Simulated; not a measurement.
# Calculated B-11 NMR of the central transition for NaB3H8

Cell: a Materials Project structure (computed, not necessarily an observed phase).

Space group Pmmn:1 (No. 59); a = 4.7139, b = 8.4318, c = 5.9841 Å.

| site | Wyckoff | site symmetry | x | y | z |
| --- | --- | --- | --- | --- | --- |
| Na | 2a | mm2 | 0.5000 | 0.5000 | 0.9498 |
| B3 | 2b | mm2 | 0.0000 | 0.5000 | 0.4898 |
| B5 | 4e | m.. | 0.5000 | 0.8944 | 0.7676 |
| H9 | 4e | m.. | 0.5000 | 0.8346 | 0.5730 |
| H13 | 4f | .m. | 0.7823 | 0.5000 | 0.5976 |
| H17 | 8g | 1 | 0.2158 | 0.6628 | 0.1565 |

One atom of each set is listed.

Method: Kohn–Sham DFT, r2SCAN, plane waves and PAW, scalar-relativistic, 500 eV cutoff, Γ-centred 7×4×6 k-points, Fermi–Dirac smearing 0.05 eV.

B-11 has I = 3/2 and Q = 40.59 mb (Pyykkö 2018); at 11.7 T its Larmor frequency is ν₀ = 159.9 MHz. Only the quadrupole interaction is simulated: positions count from each site's isotropic chemical shift, and J coupling is left out, as are shift anisotropy and dipolar coupling, which fast spinning averages.

The B sites: B3 (2 atoms; 4 H at 1.21–1.44 Å, 2 B at 1.78 Å); B5 (4 atoms; 3 H at 1.21–1.27 Å, 2 B at 1.78 Å; also 2 Na at 3.03 Å).

Fitted components of the simulated spectrum:

```
component  |C_Q| (MHz)     η
        A        0.957  0.30
        B         1.89  0.68
```

Task: Which site most likely gives which component?

Result: By the calculation, A is B5, B is B3. Like point charges on the first shell alone (each adding as 1/d³) would put B5 above B3: the covalent part of each bond and the atoms beyond the first shell count as well.

The largest force is 0.4 eV/Å, so the atoms aren't at the calculated equilibrium and relaxing them would move these values.

Cost: the run behind this (24 atoms in its input) took 74 s of wall time on one thread of Arm Neoverse V2. Launch command: `dft run input.yaml --threads 1 --pin off --max-ram 2560MiB --backend cpu --events-out ev --progress --plain --runs-dir out`. The host was shared, so the time is rough. The program was a development build.
